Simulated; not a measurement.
Migration of Mg in AlGaN2

Level of theory: DFT PBE, scalar-relativistic, plane waves, PAW. (420 eV cutoff, 2×2×2 k-mesh, shifted by half a step, Gaussian smearing of 0.02 eV, no spin polarisation)

Host crystal, relaxed:

```cif
data_structure
_symmetry_space_group_name_H-M 'P 1'
_symmetry_Int_Tables_number 1
_cell_length_a 3.1722
_cell_length_b 3.1722
_cell_length_c 5.1428
_cell_angle_alpha 90.000
_cell_angle_beta 90.000
_cell_angle_gamma 120.000
_cell_volume 44.82
loop_
_atom_site_label
_atom_site_type_symbol
_atom_site_fract_x
_atom_site_fract_y
_atom_site_fract_z
_atom_site_occupancy
Al1 Al 0.00000 0.00000 0.99930 1
Ga1 Ga 0.66667 0.33333 0.49727 1
N1 N 0.66667 0.33333 0.11166 1
N2 N 0.00000 0.00000 0.62817 1
```

In a supercell of 16 host sites with charge +2, interstitial Mg hops to an equivalent place, moving 3.17 Å between the relaxed ends. Climbing-image nudged elastic band at fixed cell with images 0 (start) to 6 (end), the path measured over all atoms, converged to 0.05 eV/Å; the order of the saddle wasn't checked, and the small cell leaves errors of about a tenth of an eV.

Supercell rows in host cell vectors: 0 -1 1; 0 -1 -1; 2 2 0. Mg was set at (0.312, 0.625, 0.292) of the host cell.

At the relaxed start Mg has 1 N at 2.02 Å, 2 N at 2.04 Å, 1 Ga at 2.27 Å, 2 Ga at 2.30 Å, 2 N at 2.40 Å.

Q: What barrier does the band give, and what surrounds the atom at the top?

A: 1.88 eV at image 3, where Mg has 1 N at 1.85 Å, 1 N at 1.93 Å, 1 Al at 2.24 Å, 1 Ga at 2.29 Å, 2 N at 2.37 Å, 2 Ga at 2.52 Å.

Cost: 1 run of about 4 core-minutes, on Intel Xeon 6975P-C (Granite Rapids) (shared hosts).